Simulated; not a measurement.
Ti2O, before and after

Recipe of this trial structure of Ti2O: random cell by space group and Wyckoff sites (R3m, No. 160). The dimensions are guesses.

start.cif

```cif
data_structure
_symmetry_space_group_name_H-M 'R-3m:H'
_symmetry_Int_Tables_number 166
_cell_length_a 4.3990
_cell_length_b 4.3990
_cell_length_c 7.2065
_cell_angle_alpha 90.000
_cell_angle_beta 90.000
_cell_angle_gamma 120.000
_cell_volume 120.77
loop_
_atom_site_label
_atom_site_type_symbol
_atom_site_symmetry_multiplicity
_atom_site_Wyckoff_symbol
_atom_site_fract_x
_atom_site_fract_y
_atom_site_fract_z
_atom_site_occupancy
Ti1 Ti 6 c 0.33333 0.66667 0.34851 1
O1 O 3 a 0.33333 0.66667 0.66667 1
```

Level of theory: DFT PBE, scalar-relativistic, plane waves, PAW. Cutoff 420 eV, Gaussian smearing, Γ-centred meshes. Cell and atoms relax first on a coarse mesh and then on a finer one. In between, the cell is made exact in the group found at 0.06 Å. In metals the finer mesh still leaves noise of several meV/atom or more. The steps can't lower the symmetry of their start. Collinear spin, starting moments Ti 1.0 (×2) μB; they died out on the coarse mesh, so the last step has no spin.

end.cif

```cif
data_structure
_symmetry_space_group_name_H-M 'R-3m:H'
_symmetry_Int_Tables_number 166
_cell_length_a 4.3532
_cell_length_b 4.3532
_cell_length_c 7.1866
_cell_angle_alpha 90.000
_cell_angle_beta 90.000
_cell_angle_gamma 120.000
_cell_volume 117.95
loop_
_atom_site_label
_atom_site_type_symbol
_atom_site_symmetry_multiplicity
_atom_site_Wyckoff_symbol
_atom_site_fract_x
_atom_site_fract_y
_atom_site_fract_z
_atom_site_occupancy
Ti1 Ti 6 c 0.33333 0.66667 0.40237 1
O1 O 3 a 0.00000 0.00000 0.00000 1
```

The symmetry stays R-3m (No. 166). The volume per atom shrinks by 2.3 %, from 13.4 to 13.1 Å³. The shortest distance goes from 2.29 Å (Ti–O) to 1.90 Å (Ti–O). The energy falls by about 0.73 eV/atom (the start's value is from the coarse mesh). The end is written in a standard setting, so origin, axes and order of atoms can differ from the start's.

* Volume per atom: 13.11 Å³
* Density: 4.72 g/cm³
* Formation energy: −1.12 eV/atom
* Gap on the 12×12×12 mesh of the 3-atom cell: 0 eV (a metal)

Formation energies are uncorrected and refer to the elements' standard structures at the same level (O₂ as a molecule).

The last run used Gaussian smearing of 0.10 eV. A structure relaxed within its symmetry needn't be a true minimum. In all, the 3 runs took 2.2 min on 1 thread of AMD EPYC 7R43 64-Core Processor (Zen 3), on a shared host. Another cell of Ti2O relaxed alike, in P-3m1 (a cell as deposited in COD), lies 0.68 eV/atom lower, so this cell isn't the stable form at this level.
